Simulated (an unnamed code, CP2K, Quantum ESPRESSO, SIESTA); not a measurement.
**One calculation of La2O3, 4 ways**

```
La O
1.0
     6.26678    0.00000    0.00000
    -3.13339    5.42719    0.00000
     0.00000    0.00000    3.29977
La O
2 3
Direct
  0.66667 0.33333 0.50000
  0.33333 0.66667 0.50000
  0.50801 0.00000 0.00000
  0.00000 0.50801 0.00000
  0.49199 0.49199 0.00000
```

The cell comes from a database or a generator and needn't be the stable form of this composition.

Alike in all runs: task band structure; functional LDA; k mesh 5 × 5 × 8; occupations fermi-dirac, width 0.05 eV; no spin polarisation; no spin-orbit coupling. LDA stands for any of its common fits. Pressure is positive in compression and, in plane waves, holds the error of the finite cutoff. Gaps are the smaller of the mesh's and the band path's.

```csv
program and potentials,plane-wave cutoff (eV),notes,band gap (eV),pressure (GPa),largest force (eV/Å)
"CP2K, GTH_POTENTIALS La GTH-PADE-q11, O GTH-PADE-q6; TZVP-MOLOPT-SR-GTH, TZVP-MOLOPT-PBE-GTH basis",-,atomic basis,1.34,-1.54,0.054
"Quantum ESPRESSO, GBRV 1.5 LDA",612,-,1.39,-2.97,0.072
"SIESTA, files PseudoDojo sr-lda-0.4.1-standard, PseudoDojo sr-pbe-0.4.1-standard, DZP (energy shift 0.003 Ry; two zetas on semicore shells)",-,atomic basis; potentials made for PBE,1.10,2.48,0.044
"unnamed code, all-electron LAPW, scalar-relativistic",-,-,1.38,-3.21,0.073
```

Force on atom 4 (O), eV/Å:

| program and potentials | x | y | z |
| --- | --- | --- | --- |
| CP2K, GTH_POTENTIALS La GTH-PADE-q11, O GTH-PADE-q6; TZVP-MOLOPT-SR-GTH, TZVP-MOLOPT-PBE-GTH basis | 0.027 | -0.047 | 0.000 |
| Quantum ESPRESSO, GBRV 1.5 LDA | 0.036 | -0.062 | 0.000 |
| SIESTA, files PseudoDojo sr-lda-0.4.1-standard, PseudoDojo sr-pbe-0.4.1-standard, DZP (energy shift 0.003 Ry; two zetas on semicore shells) | 0.022 | -0.038 | 0.000 |
| unnamed code, all-electron LAPW, scalar-relativistic | 0.037 | -0.063 | 0.000 |

The band gap spans 1.10 (SIESTA, files PseudoDojo sr-lda-0.4.1-standard, PseudoDojo sr-pbe-0.4.1-standard, DZP (energy shift 0.003 Ry; two zetas on semicore shells)) to 1.39 eV (Quantum ESPRESSO, GBRV 1.5 LDA), with all-electron results at 1.38. The pressure spans -3.21 (unnamed code, all-electron LAPW, scalar-relativistic) to 2.48 GPa (SIESTA, files PseudoDojo sr-lda-0.4.1-standard, PseudoDojo sr-pbe-0.4.1-standard, DZP (energy shift 0.003 Ry; two zetas on semicore shells)), with all-electron results at -3.21. The pressure on the cell as given of SIESTA, files PseudoDojo sr-lda-0.4.1-standard, PseudoDojo sr-pbe-0.4.1-standard, DZP (energy shift 0.003 Ry; two zetas on semicore shells) lies far from the others; the cause wasn't traced. Rows in atomic bases carry the error of their basis and grid, which can be large.

Differences between rows come from potentials, basis sets and numerical settings, since the functional is the same but for its coding. Runs on potential files found faulty are left out.

All four runs give an insulator, but with a gap far below that of ordinary La2O3, a wide-gap ionic oxide. LDA's usual gap underestimation contributes, yet the structure is probably the larger cause. The valence band should be mainly O 2p and the conduction band mainly empty La 5d. Here La repeats along c every 3.29977 Å, closer than in the metal, so direct d–d overlap probably broadens the conduction band and pulls its edge down. The small gap therefore says little about the common layered oxide.

The GBRV and all-electron runs agree closely on gap, pressure and force, which supports a slight LDA preference for a smaller cell; only the SIESTA row reverses that sign. The force on O points the same way in every row, towards the more symmetric position at one half of the cell edge, which suggests that the small in-plane displacement is not favoured in this cell. Small forces on a symmetry-constrained structure do not establish that it is dynamically stable.

Wall times with 5 atoms in the input: LDA band structure in the unnamed code, 25 s on 4 threads. Time covers all that its run computed. The hosts were shared with other jobs. The unnamed code was a development build. Quantum ESPRESSO was version 7.5.
